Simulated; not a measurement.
# Ta5Si3: field gradients as cell or settings change, part 3 of 4

Aim: follow the field gradients at the nuclei of Ta5Si3 through further changes. The cell is an entry of the Crystallography Open Database (COD). Its positions were relaxed in an earlier run. Planned: z stretched by -3 %, ions relaxed; z stretched by -2 %, ions relaxed; z stretched by -1 %, ions relaxed; z stretched by +1 %, ions relaxed.

DFT, PBE, plane-wave PAW, default files, scalar-relativistic, frozen cores. The steps go on from the part before.

## (4) Z stretched by -1 %, ions relaxed

The input, input.yaml:

```yaml
crystal:
  lattice:
    - [-3.2585, 3.2585, 5.877135]
    - [3.2585, -3.2585, 5.877135]
    - [3.2585, 3.2585, -5.877135]
  atoms:
    - { symbol: Ta, position: [0.8149779899, 0.3149779899, 0.8292632198] }
    - { symbol: Ta, position: [0.3149779899, 0.4857147701, 0.5] }
    - { symbol: Ta, position: [0.4857147701, 0.9857147701, 0.1707367802] }
    - { symbol: Ta, position: [0.9857147701, 0.8149779899, 0.5] }
    - { symbol: Ta, position: [0.6850220101, 0.5142852299, 0.5] }
    - { symbol: Ta, position: [0.1850220101, 0.6850220101, 0.1707367802] }
    - { symbol: Ta, position: [0.0142852299, 0.1850220101, 0.5] }
    - { symbol: Ta, position: [0.5142852299, 0.0142852299, 0.8292632198] }
    - { symbol: Ta, position: [0.0, 0.0, 0.0] }
    - { symbol: Ta, position: [0.5, 0.5, 0.0] }
    - { symbol: Si, position: [0.25, 0.25, 0.0] }
    - { symbol: Si, position: [0.75, 0.75, 0.0] }
    - { symbol: Si, position: [0.869884259, 0.369884259, 0.2397685179] }
    - { symbol: Si, position: [0.369884259, 0.130115741, 0.5] }
    - { symbol: Si, position: [0.130115741, 0.630115741, 0.7602314821] }
    - { symbol: Si, position: [0.630115741, 0.869884259, 0.5] }
kpoints:
  mp_grid: { grid: [8, 8, 8] }
scf:
  occupations: { method: fermi_dirac, width: 0.05 }
hamiltonian:
  xc: pbe
  pseudopotentials: { kind: paw, frozen_core: stored }
output:
  forces: true
  stress: true
  populations: true
  efg: { quadrupole_moments_barn: { Ta: 3.17 } }
relax:
  f_tol: 0.02
  max_steps: 60
```

The run is started by

```sh
> dft run input.yaml --threads 4 --pin off --max-ram 8192MiB --backend cpu --events-out ev --progress --plain --runs-dir out
```

Output:

```text
Warning: output.stress: scf.convergence.dr2_threshold = 1e-7 eV (the SCF's general default) is looser than the 1.6e-9 eV advised for a printed stress (1e-10 eV for each atom of the cell: 16). What an SCF threshold leaves in a stress goes as its square root, and in the free energy as the threshold itself, and one threshold admits the most on a small cell: of the crystals measured, under no hybrid functional and no lock of the moments, on runs that ended without the residual-converged pass, on stresses that held no estimate of that error, the worst erred by over 100 MPa in a component at 1e-7 eV an atom and by under 5 at 1e-10. Every solve of this run answers to scf.convergence.dr2_threshold, and the tensor of one is reported: a single SCF on the reported geometry and on this run's grids (its basis.xc_grid and basis.ecutrho_ratio typed), with scf.convergence.dr2_threshold at 1.6e-9 eV or tighter, prints it and tightens no other solve. Else set scf.convergence.dr2_threshold to 1.6e-9 eV or tighter. The threshold is an SCF's pass mark: one that does not reach it within its budget of iterations ends unconverged, or closes short of it on a stop that the run arms, and scf.convergence.dr2_threshold's page says what that costs each kind of run
Warning: RAYON_NUM_THREADS=4 ignored (pool sized by the plan → 4); use --threads N
Ta: output.efg is read without spin–orbit coupling, which moves field gradients at and beside such atoms by some per cent and up to a factor of two; PAW files take it under magnetization.noncollinear and magnetization.spin_orbit
Engine: dft, x86_64-unknown-linux-gnu
Pseudopotentials: kind: paw
Pseudopotential: Ta, paw, valence charge 13, recommended cutoff 420 eV (normal), Ta.paw
Pseudopotential: Si, paw, valence charge 4, recommended cutoff 420 eV (normal), Si.paw
Functional definition: PBE
  parameter kappa = 0.804
  parameter beta = 0.06672455060314922
  exchange = pbe_x(kappa = kappa, mu = beta*pi^2/3)
  correlation = pbe_c(beta = beta)
Crystal: 16 atoms, lattice volume = 249.609 Å³
Basis set: ecut = 420 eV, 4915 PW (Γ), exchange–correlation on 100×100×100 points (8 copies of the dense FFT grid, shifted against one another)
Bands: 93, of which v1, the nominal top of the filled ones, is band 77 counted from 1 (76 counted from 0)
Symmetry: 16 space group operations
Space group: I4/mcm (ITA 140), of the structure as read, at distance tolerance 6.3e-5 Å
k-points: 59 of 512
Non-local potential: Ta, projectors of the file, l = 0: 3, l = 1: 2, l = 2: 2, l = 3: 1
Non-local potential: Si, projectors of the file, l = 0: 2, l = 1: 2, l = 2: 2
PAW form: soft (Blöchl's): semilocal exchange-correlation on the pseudo side does not see the compensation charge
PAW one-centre angular grid: Ta, 590 points (default); XC on 64 Gauss nodes
PAW one-centre angular grid: Si, 110 points (default); XC on 64 Gauss nodes
Initial density: superposition of atomic densities (neutral atoms: chi_scale 0, normalization atom), corrected by the library's trained network
Initial wavefunctions: pseudopotential atomic-orbital guess
Functional: x = pbe(κ = 0.804, μ = 0.2195149727645171), c = pbe(β = 0.06672455060314922)
SCF iter   1: F=—  HF=-103147.151414 eV  |F-HF|=—  |Δ(HF+E_count)|=         —  Δρ=3.52e-3  dr2=6.28e-2  ethr=1.77e-3  ⟨swp⟩=6.2  Hψ=22724  notcnv=0  defer=5
preconditioner: auto → Kerker (q_TF=auto, 2.517 Å⁻¹)  [metal: Δε(μ)=0.013 eV  Ē_g=5.781 eV  σ=0.050 eV  W_gap=0.07  n_scr=60 (ndim 8)  ℏωp=20.2 eV  f_vac=0.000  D(μ)=6.02/eV (n_scr^D=34)]
SCF iter   2: F=—  HF=-103147.142593 eV  |F-HF|=—  |Δ(HF+E_count)|=   8.82e-3  Δρ=1.94e-3  dr2=1.82e-2  ethr=4.08e-5  ⟨swp⟩=2.0  Hψ=6755  notcnv=0  defer=56
SCF iter   3: F=—  HF=-103147.139584 eV  |F-HF|=—  |Δ(HF+E_count)|=   3.01e-3  Δρ=4.35e-4  dr2=1.22e-3  ethr=1.18e-5  ⟨swp⟩=2.0  Hψ=7246  notcnv=0  defer=56
SCF iter   4: F=—  HF=-103147.139145 eV  |F-HF|=—  |Δ(HF+E_count)|=   4.39e-4  Δρ=1.10e-4  dr2=2.50e-5  ethr=7.94e-7  ⟨swp⟩=2.0  Hψ=7264  notcnv=0  defer=56
iter 5 did not close the SCF: its close was put off for the readings that it lacked (scf_convergence_deferred on its scf_iter line)
SCF iter   5: F=-103147.139140 eV  HF=-103147.139142 eV  |F-HF|=2.11e-6  |Δ(HF+E_count)|=   3.23e-6  Δρ=2.01e-5  dr2=2.63e-6  ethr=1.62e-8  ⟨swp⟩=2.0  Hψ=7619  notcnv=0  defer=56
SCF iter   6: F=-103147.139141 eV  HF=-103147.139141 eV  |F-HF|=4.82e-8  |Δ(HF+E_count)|=   4.02e-7  Δρ=5.59e-6  dr2=9.49e-8  ethr=1.71e-9  ⟨swp⟩=2.1  Hψ=16791  notcnv=0
SCF 1 converged in 6 iterations: F = -103147.139141 eV  dr2 = 9.49e-8
relax step   1: F+E_penalty+E_count = -103147.13914118 eV  Δ(F+E_penalty+E_count) = +0.000e0 eV  max|allowed force component| = 1.416e-2 eV/Å  Δτ_max = 0.0000 Å  (6 SCF iters, dr2 threshold 1.00e-5 eV, accepted)
Initial density: handed on by an earlier stage of this run
Initial wavefunctions: those handed on with the density
iter 1 solved again at ethr=6.13e-11 eV; its pass at ethr=3.10e-3 eV (dr2=9.44e-8 eV) is discarded
SCF iter   1: F=—  HF=-103147.139127 eV  |F-HF|=—  |Δ(HF+E_count)|=         —  Δρ=5.59e-6  dr2=9.42e-8  ethr=6.13e-11  ⟨swp⟩=1.0  Hψ=13109  notcnv=0  defer=75
preconditioner: auto → Kerker (q_TF=auto, 2.517 Å⁻¹)  [metal: Δε(μ)=0.007 eV  Ē_g=5.776 eV  σ=0.050 eV  W_gap=0.04  n_scr=60 (ndim 8)  ℏωp=20.2 eV  f_vac=0.000  D(μ)=6.05/eV (n_scr^D=34)]
SCF iter   2: F=-103147.139141 eV  HF=-103147.139141 eV  |F-HF|=2.28e-8  |Δ(HF+E_count)|=   1.41e-5  Δρ=3.59e-6  dr2=4.30e-8  ethr=6.12e-11  ⟨swp⟩=4.0  Hψ=16416  notcnv=0
SCF 2 converged in 2 iterations: F = -103147.139141 eV  dr2 = 4.30e-8
relax step   2: F+E_penalty+E_count = -103147.13914119 eV  Δ(F+E_penalty+E_count) = -1.093e-8 eV  max|allowed force component| = 1.415e-2 eV/Å  Δτ_max = 0.0000 Å  (2 SCF iters, accepted)
NSCF: frozen V_eff on 59 k-points
the band table was solved once a step of the walk had ended and its energy, with any forces and stress, was formed, with the checks that follow a solve (23249 applications of the Hamiltonian). They found nothing against the state; the energy, forces and stress were not computed again (output.eigenvalues in the input reference)
SCF converged after 2 iterations
Free energy (F): -103147.139141 eV
Harris-Foulkes:  -103147.139141 eV  (|F-HF|=2.28e-8)
Internal energy: -103147.090085 eV  (E = F + TS)
E sigma→0 (E₀):  -103147.114613 eV
Entropy (-TS):   -0.049056 eV (-3.066 meV/atom)
Fermi energy:    17.802151 eV
--- Per-component energies (eV) ---
  E_band       = -994.427535
  E_kinetic    = 3938.754410
  E_local      = -6302.801350  (includes V_loc(G=0)·N_el)
  E_nonlocal   = 301.033521
  E_hartree    = 2283.250734
  E_xc         = -2535.245298
  E_vxc        = -2346.964038  (∫ρ·V_xc dr)
  E_paw        = -87046.973116  (= ΣΔE_a)
  E_vpaw       = -1150.951003  (= ΣTr[D̂ρ^β])
  E_aug_tail   = 0.001498  (compensation charges beyond the density's cutoff)
  E_ewald      = -13785.110484
  E_smearing   = -0.049056  (= −TS)
  E_closure    = 0.000000  (closes the sum)
  Σ components = -103147.139141   (vs F -103147.139141, Δ=0.00e0)
--- Forces (eV/Å), atoms counted from 1 ---
  atom   1  Ta    -0.01325085    -0.01325085    -0.01414582
  atom   2  Ta     0.01325085    -0.01325085    -0.01414582
  atom   3  Ta     0.01325085     0.01325085    -0.01414582
  atom   4  Ta    -0.01325085     0.01325085    -0.01414582
  atom   5  Ta    -0.01325085     0.01325085     0.01414582
  atom   6  Ta     0.01325085     0.01325085     0.01414582
  atom   7  Ta     0.01325085    -0.01325085     0.01414582
  atom   8  Ta    -0.01325085    -0.01325085     0.01414582
  atom   9  Ta     0.00000000    -0.00000000    -0.00000000
  atom  10  Ta     0.00000000    -0.00000000     0.00000000
  atom  11  Si    -0.00000000    -0.00000000    -0.00000000
  atom  12  Si     0.00000000     0.00000000     0.00000000
  atom  13  Si     0.00902426     0.00902426     0.00000000
  atom  14  Si    -0.00902426     0.00902426     0.00000000
  atom  15  Si    -0.00902426    -0.00902426    -0.00000000
  atom  16  Si     0.00902426    -0.00902426    -0.00000000
  max |Σ_I F_I| component: 1.30e-17 eV/Å
--- Stress (GPa, compression-positive) ---
        5.465884       0.000000      -0.000000
        0.000000       5.465884      -0.000000
       -0.000000      -0.000000       7.431231
  P = ⅓ Tr σ = 6.1210 GPa (61.210 kbar)
--- PAW observables at the nuclei: V_zz in 10²¹ V/m², potentials from the cell's mean, atoms counted from 1 ---
  atom   1  Ta V_zz =    -9.020102   η = 0.6788   by run symmetry: allowed   C_q = -691.3931 MHz
            electrostatic potential = -14498.675164 V   contact ρ = none
  atom   2  Ta V_zz =    -9.020102   η = 0.6788   by run symmetry: allowed   C_q = -691.3931 MHz
            electrostatic potential = -14498.675164 V   contact ρ = none
  atom   3  Ta V_zz =    -9.020102   η = 0.6788   by run symmetry: allowed   C_q = -691.3931 MHz
            electrostatic potential = -14498.675164 V   contact ρ = none
  atom   4  Ta V_zz =    -9.020102   η = 0.6788   by run symmetry: allowed   C_q = -691.3931 MHz
            electrostatic potential = -14498.675164 V   contact ρ = none
  atom   5  Ta V_zz =    -9.020102   η = 0.6788   by run symmetry: allowed   C_q = -691.3931 MHz
            electrostatic potential = -14498.675164 V   contact ρ = none
  atom   6  Ta V_zz =    -9.020102   η = 0.6788   by run symmetry: allowed   C_q = -691.3931 MHz
            electrostatic potential = -14498.675164 V   contact ρ = none
  atom   7  Ta V_zz =    -9.020102   η = 0.6788   by run symmetry: allowed   C_q = -691.3931 MHz
            electrostatic potential = -14498.675164 V   contact ρ = none
  atom   8  Ta V_zz =    -9.020102   η = 0.6788   by run symmetry: allowed   C_q = -691.3931 MHz
            electrostatic potential = -14498.675164 V   contact ρ = none
  atom   9  Ta V_zz =   +10.706673   η = 0.0000   by run symmetry: allowed   C_q = +820.6692 MHz
            electrostatic potential = -14499.178866 V   contact ρ = none
  atom  10  Ta V_zz =   +10.706673   η = 0.0000   by run symmetry: allowed   C_q = +820.6692 MHz
            electrostatic potential = -14499.178866 V   contact ρ = none
  atom  11  Si V_zz =    +1.738980   η = 0.0000   by run symmetry: allowed
            electrostatic potential = -1373.445545 V   contact ρ = none
  atom  12  Si V_zz =    +1.738980   η = 0.0000   by run symmetry: allowed
            electrostatic potential = -1373.445545 V   contact ρ = none
  atom  13  Si V_zz =    +2.157254   η = 0.6439   by run symmetry: allowed
            electrostatic potential = -1374.030341 V   contact ρ = none
  atom  14  Si V_zz =    +2.157254   η = 0.6439   by run symmetry: allowed
            electrostatic potential = -1374.030341 V   contact ρ = none
  atom  15  Si V_zz =    +2.157254   η = 0.6439   by run symmetry: allowed
            electrostatic potential = -1374.030341 V   contact ρ = none
  atom  16  Si V_zz =    +2.157254   η = 0.6439   by run symmetry: allowed
            electrostatic potential = -1374.030341 V   contact ρ = none
--- Band table (eV; the first three rows and the last of 59) ---
  k-point 0: bands = ["-50.1725", "-50.1491", "-50.1462", "-50.1462", "-50.1306", "-50.1266", "-50.1182", "-50.1182", "-49.8602", "-49.8579", "-17.0343", "-17.0069", "-16.9741", "-16.9527", "-16.9527", "-16.9008", "-16.8865", "-16.8865", "-16.7869", "-16.7558", "-16.7558", "-16.7229", "-16.7126", "-16.6897", "-16.6897", "-16.6745", "-16.6465", "-16.6336", "-16.5384", "-16.5384", "-16.5357", "-16.5162", "-16.4486", "-16.4486", "-16.3907", "-16.3907", "-16.3227", "-16.3227", "-16.3093", "-16.2973", "5.6638", "7.4150", "8.7910", "9.3457", "9.8181", "9.8181", "11.2903", "11.6932", "11.7048", "11.9867", "11.9867", "12.5225", "13.3379", "13.3379", "13.8681", "14.0764", "14.1212", "14.1212", "14.4163", "14.4163", "14.5227", "14.5308", "14.6942", "14.8451", "15.2585", "15.2585", "15.5644", "15.7481", "16.1547", "16.1547", "16.2725", "16.4226", "16.5570", "16.6635", "16.8067", "17.1481", "17.1481", "18.2489", "18.2489", "18.4256", "18.9962", "18.9962", "19.1342", "19.1569", "19.3131", "19.3131", "19.3574", "19.4760", "19.4760", "19.6027", "19.7962", "20.1698", "20.7954"]
  k-point 1: bands = ["-50.1711", "-50.1491", "-50.1491", "-50.1462", "-50.1289", "-50.1254", "-50.1195", "-50.1184", "-49.8600", "-49.8580", "-17.0277", "-17.0160", "-16.9631", "-16.9438", "-16.9283", "-16.9211", "-16.8850", "-16.8785", "-16.8219", "-16.7843", "-16.7387", "-16.7225", "-16.7224", "-16.6931", "-16.6644", "-16.6516", "-16.6512", "-16.6431", "-16.5711", "-16.5434", "-16.5119", "-16.4904", "-16.4626", "-16.4484", "-16.3884", "-16.3867", "-16.3282", "-16.3259", "-16.3083", "-16.3003", "5.7939", "7.3979", "8.7894", "9.2424", "9.5579", "9.7486", "11.3930", "11.6379", "11.7844", "11.9141", "12.2180", "12.3533", "13.2227", "13.5449", "13.9569", "13.9970", "14.1450", "14.1573", "14.3553", "14.4415", "14.5923", "14.6242", "14.8982", "15.0141", "15.1092", "15.3630", "15.5919", "15.7434", "15.9571", "15.9618", "16.1374", "16.2903", "16.3341", "16.3762", "16.7618", "17.6737", "17.7124", "17.9948", "18.0538", "18.4752", "18.8382", "18.8874", "19.0784", "19.2362", "19.3605", "19.4333", "19.5260", "19.5689", "19.7934", "19.8200", "19.9402", "20.5187", "20.6825"]
  k-point 2: bands = ["-50.1674", "-50.1541", "-50.1490", "-50.1462", "-50.1278", "-50.1229", "-50.1214", "-50.1189", "-49.8595", "-49.8584", "-17.0284", "-16.9995", "-16.9508", "-16.9343", "-16.9208", "-16.9061", "-16.8792", "-16.8650", "-16.8387", "-16.8201", "-16.7877", "-16.7378", "-16.7074", "-16.6874", "-16.6713", "-16.6628", "-16.6451", "-16.6136", "-16.5725", "-16.5554", "-16.4985", "-16.4959", "-16.4501", "-16.4462", "-16.3835", "-16.3802", "-16.3423", "-16.3306", "-16.3075", "-16.3059", "6.1658", "7.3536", "8.7481", "9.0363", "9.1136", "9.4683", "11.3533", "11.5636", "11.7287", "11.9822", "12.4052", "12.7706", "13.4056", "13.6042", "13.7604", "13.8467", "14.1719", "14.2904", "14.4628", "14.5469", "14.5850", "14.7933", "14.9244", "14.9723", "15.3367", "15.4054", "15.5705", "15.7368", "15.7529", "15.7902", "16.0424", "16.0563", "16.1241", "16.2926", "16.7982", "17.4002", "17.8546", "18.0457", "18.2713", "18.5858", "18.6578", "18.9517", "19.2197", "19.4624", "19.5053", "19.6652", "19.6664", "19.8842", "19.9136", "20.2707", "20.3032", "20.3843", "20.5767"]
  k-point 58: bands = ["-50.1685", "-50.1477", "-50.1477", "-50.1476", "-50.1321", "-50.1310", "-50.1167", "-50.1167", "-49.8602", "-49.8575", "-17.0018", "-16.9860", "-16.9860", "-16.9633", "-16.9192", "-16.8672", "-16.8596", "-16.8539", "-16.8539", "-16.8201", "-16.8201", "-16.8200", "-16.6683", "-16.6629", "-16.6527", "-16.6430", "-16.6430", "-16.5912", "-16.5746", "-16.5514", "-16.5514", "-16.5280", "-16.4020", "-16.4020", "-16.3905", "-16.3905", "-16.3717", "-16.3354", "-16.3354", "-16.2790", "6.3005", "7.5232", "7.8750", "9.1048", "9.6462", "9.6462", "11.5739", "11.8319", "11.8324", "12.2757", "12.2757", "12.5543", "12.8592", "12.8592", "13.0492", "13.5447", "13.8246", "14.2674", "14.2674", "14.7157", "14.7840", "14.7840", "15.0579", "15.4492", "15.4492", "15.6708", "15.8545", "16.0302", "16.0941", "16.2227", "16.7341", "16.7341", "16.9734", "16.9734", "17.0504", "17.3625", "17.5037", "17.5037", "17.5288", "17.8609", "17.9442", "17.9442", "18.3932", "18.7149", "18.8111", "18.8835", "18.8950", "18.8950", "19.6871", "19.7188", "20.4838", "20.9764", "21.1904"]
--- Relaxed structure (2 steps of the walk, 2 accepted, 0 SCFs on fresh bases) ---
  F+E_penalty+E_count = -103147.13914119 eV   max|allowed force component| = 1.415e-2 eV/Å
  atoms:
    - { symbol: Ta, position: [0.8149779898999999, 0.31497798990000003, 0.8292632197999998] }
    - { symbol: Ta, position: [0.3149779898999999, 0.48571477009999997, 0.5] }
    - { symbol: Ta, position: [0.4857147701000001, 0.9857147701, 0.1707367802] }
    - { symbol: Ta, position: [0.9857147701, 0.8149779899000001, 0.49999999999999994] }
    - { symbol: Ta, position: [0.6850220101, 0.5142852299, 0.49999999999999994] }
    - { symbol: Ta, position: [0.18502201010000008, 0.6850220101, 0.17073678020000005] }
    - { symbol: Ta, position: [0.014285229900000002, 0.18502201009999997, 0.5] }
    - { symbol: Ta, position: [0.5142852298999999, 0.014285229900000002, 0.8292632197999998] }
    - { symbol: Ta, position: [0.0, 0.0, 0.0] }
    - { symbol: Ta, position: [0.5, 0.5, 0.0] }
    - { symbol: Si, position: [0.25, 0.25, 0.0] }
    - { symbol: Si, position: [0.7500000000000001, 0.7500000000000001, 0.0] }
    - { symbol: Si, position: [0.8698842589750001, 0.3698842589750001, 0.23976851794999998] }
    - { symbol: Si, position: [0.369884258975, 0.130115741025, 0.5] }
    - { symbol: Si, position: [0.130115741025, 0.630115741025, 0.76023148205] }
    - { symbol: Si, position: [0.6301157410250001, 0.869884258975, 0.4999999999999999] }
--- Löwdin populations: 16 sites ---
  site symbol       q [e]
     0     Ta     12.7521
     1     Ta     12.7521
     2     Ta     12.7521
     3     Ta     12.7521
     4     Ta     12.7521
     5     Ta     12.7521
     6     Ta     12.7521
     7     Ta     12.7521
     8     Ta     12.7729
     9     Ta     12.7729
    10     Si      4.2609
    11     Si      4.2609
    12     Si      4.1628
    13     Si      4.1628
    14     Si      4.1628
    15     Si      4.1628
  spilling = 0.008213 (of n_electrons = 154.000000)
```

Wall time 50 s (4 threads of Intel Xeon Platinum 8259CL at 2.50GHz (Skylake/Cascade Lake), shared host); peak memory 1.7 GiB.

Relaxation path:

| step | energy change (eV) | largest force component (eV/Å) |
| --- | --- | --- |
| 1 | 0.0000 | 0.014 |
| 2 | 0.0000 | 0.014 |

No atom moved: the forces were under the tolerance from the start.

State: no gap over 0.1 eV on the mesh, largest force 0.023 eV/Å, pressure 6.1 GPa.

Beside the values of step 2 (V_zz in 10²¹ V/m²):

| site | atoms | V_zz, step 2 | V_zz, step 4 | η, step 2 | η, step 4 |
| --- | --- | --- | --- | --- | --- |
| Ta1 | 1, 2, 3, … | -10.43 | -9.02 | 0.69 | 0.68 |
| Ta9 | 9, 10 | 7.91 | 10.71 | 0.00 | 0.00 |
| Si11 | 11, 12 | 1.38 | 1.74 | 0.00 | 0.00 |
| Si13 | 13, 14, 15, … | 2.23 | 2.16 | 0.49 | 0.64 |

The sizes of the gradients above 0.15 moved by 20 % in the median, 35 % at the site that moves most (small gradients counted from 0.15; Ta9, 7.91 to 10.71). With rigid cores the core electrons don't respond to the crystal's field.

(Part 3 of 4 ends here.)
